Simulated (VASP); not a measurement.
BaO2:

```
Ba O
1.0
    -1.90080    1.90080    3.38930
     1.90080   -1.90080    3.38930
     1.90080    1.90080   -3.38930
Ba O
1 2
Direct
  0.00000 0.00000 0.00000
  0.60930 0.60930 0.00000
  0.39070 0.39070 0.00000
```

```yaml
Program: VASP 6.6.1
Task: relaxation of cell and atoms
Functional: LDA
Potentials_or_basis: VASP PAW LDA potentials, release 64 (Ba_sv, O)
Cutoff: 600 eV
k_mesh: 10 × 10 × 10
Occupations: fermi-dirac, width 0.05 eV
Spin: no spin polarisation
```

At the start: pressure -2.9 GPa; volume 16.33 Å³/atom.

Question: Where does the relaxation end?

Answer: Over 9 steps the energy falls by 4.4 meV/atom and the volume is 15.84 Å³/atom (-3.0 %); space group I4/mmm (No. 139, to 0.05 Å).

Step by step:
```
step  energy change (eV)  largest force (eV/Å)  pressure (GPa)  volume (Å³)
   1              0.0000                0.2911           -2.86        48.98
   2              0.0074                1.0447            2.43        46.95
   3             -0.0104                0.2467           -0.69        48.08
   4             -0.0126                0.1108            0.30        47.31
   5             -0.0133                0.0018           -0.03        47.55
   6             -0.0133                0.0029           -0.03        47.54
   7             -0.0133                0.0143            0.08        47.50
   8             -0.0133                0.0111            0.06        47.51
   9             -0.0133                0.0090            0.05        47.52
```

Final structure:
```xyz
3
Lattice="-1.8817 1.8817 3.3550 1.8817 -1.8817 3.3550 1.8817 1.8817 -3.3550" Properties=species:S:1:pos:R:3 pbc="T T T"
Ba    0.0000    0.0000    0.0000
O     0.0000    0.0000    4.0881
O     0.0000    0.0000    2.6219
```

The LDA cell relaxation behind this (3 atoms in its input) took 11 min of wall time on one MPI rank of Intel Xeon Platinum 8259CL (Skylake/Cascade Lake). Command: `mpirun -np 1 vasp_std > vasp.out`. The host was shared with other jobs, which can slow a run.
